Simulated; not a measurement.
Input and command of a calculation (plane waves; scalar-relativistic PAW potentials unless the input names others):

```yaml
crystal:
  lattice:
    - [3.876277163, -6.7134456923, -0.0001146109]
    - [3.876277163, 6.7134456923, 0.0001146109]
    - [0.0, 0.0001088609, 6.3281080604]
  atoms:
    - { symbol: Ca, position: [0.4124354962, 0.0875645038, 0.242028677] }
    - { symbol: Ca, position: [0.4124366516, 0.5749009538, 0.2420312761] }
    - { symbol: Ca, position: [0.9250990462, 0.0875633484, 0.2420312761] }
    - { symbol: Ca, position: [0.9166581696, 0.5833418304, 0.2607217944] }
    - { symbol: Ca, position: [0.0875645038, 0.4124354962, 0.757971323] }
    - { symbol: Ca, position: [0.0875633484, 0.9250990462, 0.7579687239] }
    - { symbol: Ca, position: [0.5749009538, 0.4124366516, 0.7579687239] }
    - { symbol: Ca, position: [0.5833418304, 0.9166581696, 0.7392782056] }
    - { symbol: H, position: [0.25, 0.25, 0.0] }
basis:
  ecutwfc: 420
kpoints:
  mp_grid: { grid: [6, 6, 6] }
hamiltonian:
  xc: pbe
  hubbard: { sites: [{ species: Ca, l: f, u_eff: 30.0 }] }
scf:
  occupations: { method: gaussian, width: 0.1 }
  max_iter: 75
output:
  forces: true
  eigenvalues: true
  stress: true
```

```bash
dft run input.yaml --threads 2 --pin off --max-ram 5120MiB --backend cpu --events-out ev --progress --plain --runs-dir out
```

Q: Will this input run?

A: The program refuses it, because of a U on a shell that isn't there (hamiltonian.hubbard: not typed → {"sites": [{"species": "Ca", "l": "f", "u_eff": 30.0}]}). Without that key it is accepted.

Abridged log:
```
Error: inconsistent input (hamiltonian.hubbard.sites[].l, hamiltonian.hubbard.sites[].shell): the file of Ca doesn't list 4f, and it can't be added: PBE doesn't bind the shell 4f of the free atom, whose level lies at +0.99 eV. Type an atom or ion with it (hamiltonian.pseudopotentials.projection_atoms), take another file or name another shell
```